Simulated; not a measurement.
The calculation used DFT PBE, scalar-relativistic, plane waves, PAW. Settings: cutoff 420 eV, Γ-centred meshes spaced at most about 0.3 Å⁻¹, and about 0.25 Å⁻¹ or finer for metals (2π included), Gaussian smearing. No spin polarisation in the final relaxations.

Temperature and zero-point effects are left out. Lower structures may exist.

**Question.** Order these relaxed structures of CdTe by energy, lowest first, with the energy over the lowest of them.
A.

```cif
data_structure
_symmetry_space_group_name_H-M 'Pm-3m'
_symmetry_Int_Tables_number 221
_cell_length_a 3.7844
_cell_length_b 3.7844
_cell_length_c 3.7844
_cell_angle_alpha 90.000
_cell_angle_beta 90.000
_cell_angle_gamma 90.000
_cell_volume 54.20
loop_
_atom_site_label
_atom_site_type_symbol
_atom_site_symmetry_multiplicity
_atom_site_Wyckoff_symbol
_atom_site_fract_x
_atom_site_fract_y
_atom_site_fract_z
_atom_site_occupancy
Cd1 Cd 1 a 0.00000 0.00000 0.00000 1
Te1 Te 1 b 0.50000 0.50000 0.50000 1
```

B.

```cif
data_structure
_symmetry_space_group_name_H-M 'P-6m2'
_symmetry_Int_Tables_number 187
_cell_length_a 4.2875
_cell_length_b 4.2875
_cell_length_c 3.7482
_cell_angle_alpha 90.000
_cell_angle_beta 90.000
_cell_angle_gamma 120.000
_cell_volume 59.67
loop_
_atom_site_label
_atom_site_type_symbol
_atom_site_symmetry_multiplicity
_atom_site_Wyckoff_symbol
_atom_site_fract_x
_atom_site_fract_y
_atom_site_fract_z
_atom_site_occupancy
Cd1 Cd 1 a 0.00000 0.00000 0.00000 1
Te1 Te 1 f 0.66667 0.33333 0.50000 1
```

C.

```cif
data_structure
_symmetry_space_group_name_H-M 'F-43m'
_symmetry_Int_Tables_number 216
_cell_length_a 6.6183
_cell_length_b 6.6183
_cell_length_c 6.6183
_cell_angle_alpha 90.000
_cell_angle_beta 90.000
_cell_angle_gamma 90.000
_cell_volume 289.90
loop_
_atom_site_label
_atom_site_type_symbol
_atom_site_symmetry_multiplicity
_atom_site_Wyckoff_symbol
_atom_site_fract_x
_atom_site_fract_y
_atom_site_fract_z
_atom_site_occupancy
Cd1 Cd 4 a 0.00000 0.00000 0.00000 1
Te1 Te 4 d 0.25000 0.25000 0.75000 1
```

D.

```cif
data_structure
_symmetry_space_group_name_H-M 'P3_121'
_symmetry_Int_Tables_number 152
_cell_length_a 4.6177
_cell_length_b 4.6177
_cell_length_c 10.4812
_cell_angle_alpha 90.000
_cell_angle_beta 90.000
_cell_angle_gamma 120.000
_cell_volume 193.55
loop_
_atom_site_label
_atom_site_type_symbol
_atom_site_symmetry_multiplicity
_atom_site_Wyckoff_symbol
_atom_site_fract_x
_atom_site_fract_y
_atom_site_fract_z
_atom_site_occupancy
Cd1 Cd 3 a 0.50550 0.00000 0.33333 1
Te1 Te 3 b 0.50221 0.00000 0.83333 1
```

**Answer.** C (0 meV/atom), D (107 meV/atom), B (331 meV/atom), A (541 meV/atom). Forms: C zinc blende type, F-43m; D P3_121; B tungsten carbide type, P-6m2; A caesium chloride type, Pm-3m. Counting Te atoms around Cd (those within 1.25 times the shortest such distance or 1.15 times the sum of covalent radii): C has Cd 4; D has Cd 4; B has Cd 6; A has Cd 8.

Spin–orbit coupling, which can matter for Te, is left out. The F-43m cell at 36.2 Å³/atom was relaxed from a cell as deposited in COD. The P3_121 cell at 32.3 Å³/atom was relaxed from a Materials Project cell. With atoms moved at random, F-43m came back. Other cells relaxed within their symmetry can be saddle points. Some candidate types were left out of the draw beforehand, so a known form may be missing.

Cost: 4 of the runs behind this (PBE cell relaxation; inputs of 2 to 6 atoms) needed 61 s to 10 min of wall time each, on one thread of Intel Xeon at 2.5 GHz (Skylake/Cascade Lake). Launch command: `dft run input.yaml --threads 1 --pin off --max-ram 2560MiB --backend cpu --events-out ev --progress --plain --runs-dir out`. The hosts were shared, and the program was a development build.
